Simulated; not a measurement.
The system is RbVF3.

```xyz
5
Lattice="4.1820 0.0000 0.0000 0.0000 4.1820 0.0000 0.0000 0.0000 4.1820" Properties=species:S:1:pos:R:3 pbc="T T T"
Rb    0.0000    0.0000    0.0000
V     2.0910    2.0910    2.0910
F     2.0910    0.0000    2.0910
F     0.0000    2.0910    2.0910
F     2.0910    2.0910    0.0000
```

Base run:

* Program: an electronic-structure code
* Functional: PBE
* Potentials or basis: built-in PAW
* Cutoff: 420 eV (not typed: the program's choice for these potentials)
* k mesh: 6 × 6 × 6
* Occupations: fermi-dirac, width 0.05 eV
* Spin: collinear spin, ferromagnetic start
* Starting moments: [0.0, 0.5, 0.0, 0.0, 0.0] μB
* Fixed moment: 0.5 μB

Its results: pressure -0.7 GPa; site moments Rb +0.00; V +0.38; F +0.01 μB.

After a change of settings the same cell gave: pressure 2.7 GPa; site moments Rb +0.00; V +2.23; F +0.03 μB. Which change was it?
A. fixed moment from 0.5 μB to 3 μB; moments at the start from [0.0, 0.5, 0.0, 0.0, 0.0] to [0.0, 3.0, 0.0, 0.0, 0.0]
B. fixed moment from 0.5 μB to 4 μB; moments at the start from [0.0, 0.5, 0.0, 0.0, 0.0] to [0.0, 4.0, 0.0, 0.0, 0.0]
C. fixed moment from 0.5 μB to 1 μB; moments at the start from [0.0, 0.5, 0.0, 0.0, 0.0] to [0.0, 1.0, 0.0, 0.0, 0.0]
D. fixed moment from 0.5 μB to 1.5 μB; moments at the start from [0.0, 0.5, 0.0, 0.0, 0.0] to [0.0, 1.5, 0.0, 0.0, 0.0]

A.

Caveats: the total moment is fixed, so each spin has its own Fermi level; the thresholds are loose for stress.

Time and hardware: 7 timed runs behind this (PBE single point; inputs of 5 atoms) needed 2.9 to 3.9 s of wall time each (median 3.4 s), on 2 threads of AMD EPYC 7R43 (Zen 3). Launch command: `dft run input.yaml --threads 2 --pin off --max-ram 5632MiB --backend cpu --events-out ev --progress --plain --runs-dir out`. The hosts were shared, and the program was a development build.
